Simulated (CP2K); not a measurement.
Runs of CP2K 2026.2 on Ag2S (Ag2S alpha). It takes space group P2_1/c (No. 14, monoclinic). Conventional cell: a = 4.231 Å, b = 6.930 Å, c = 8.290 Å, α = 90.00°, β = 110.70°, γ = 90.00°. Ag (site symmetry 1) has 3 S at 2.55 to 2.70 Å as nearest neighbours. Around Ag (site symmetry 1) lie 2 S at 2.48 to 2.51 Å. S (site symmetry 1) has 5 Ag at 2.48 to 2.70 Å as nearest neighbours. 

```csv
level,potentials or basis,smearing,EPS_DEFAULT,NGRIDS,points a segment of the path (NPOINTS),bands added on the path,CUTOFF of the grids,gap on the mesh (eV),pressure (GPa),largest force (eV/Å)
PBEsol,"POTENTIAL_UZH Ag GTH-PBE-q11, S GTH-PBE-q6; TZVP-MOLOPT-PBE-GTH basis",fermi-dirac 0.05 eV,1.0E-10,4,8,2,450 Ry,0.58,(a),0.16
TB-mBJ,"POTENTIAL_UZH Ag GTH-PBE-q11, S GTH-PBE-q6; TZVP-MOLOPT-PBE-GTH basis",fermi-dirac 0.0259 eV,1.0E-9,4,8,4,675 Ry,(b),-,-
r2SCAN,"POTENTIAL_UZH Ag GTH-SCAN-q11, S GTH-SCAN-q6; TZVP-MOLOPT-SCAN-GTH basis",fermi-dirac 0.0259 eV,1.0E-9,4,10,6,675 Ry,0.82,0.9,0.13
LDA,"GTH_POTENTIALS Ag GTH-PADE-q11, S GTH-PADE-q6; TZVP-MOLOPT-PBE-GTH basis",fermi-dirac 0.05 eV,1.0E-9,5,8,4,450 Ry,0.55,-6.5,0.28
```

Alike in all rows: task band structure; no spin polarisation; cell as given; k mesh 7 × 4 × 4.

**Question.** Fill in the values left out.

**Answer.** (a) -2.7; (b) 0.39.

Caveats: the basis of atomic orbitals isn't converged, which shifts pressures, moduli and gaps; the potentials were made for another functional, which shifts forces and pressure (some runs); this is a model potential without an energy functional, so only levels have meaning (some runs).

A k mesh can miss the band edges, and the runs leave out spin-orbit coupling on Ag.

Wall-clock times with 12 atoms in the input: PBEsol band structure, 74 s; LDA band structure, 79 s; r2SCAN band structure, 2.1 min; TB-mBJ band structure, 3.3 min. They ran on 8 MPI ranks of Arm Neoverse V2. Launch command: `OMP_NUM_THREADS=1 mpirun -n 8 cp2k.psmp -i ag2s_bands.inp -o ag2s_bands.out`. Each time covers all that its run computed. The hosts were shared with other jobs.
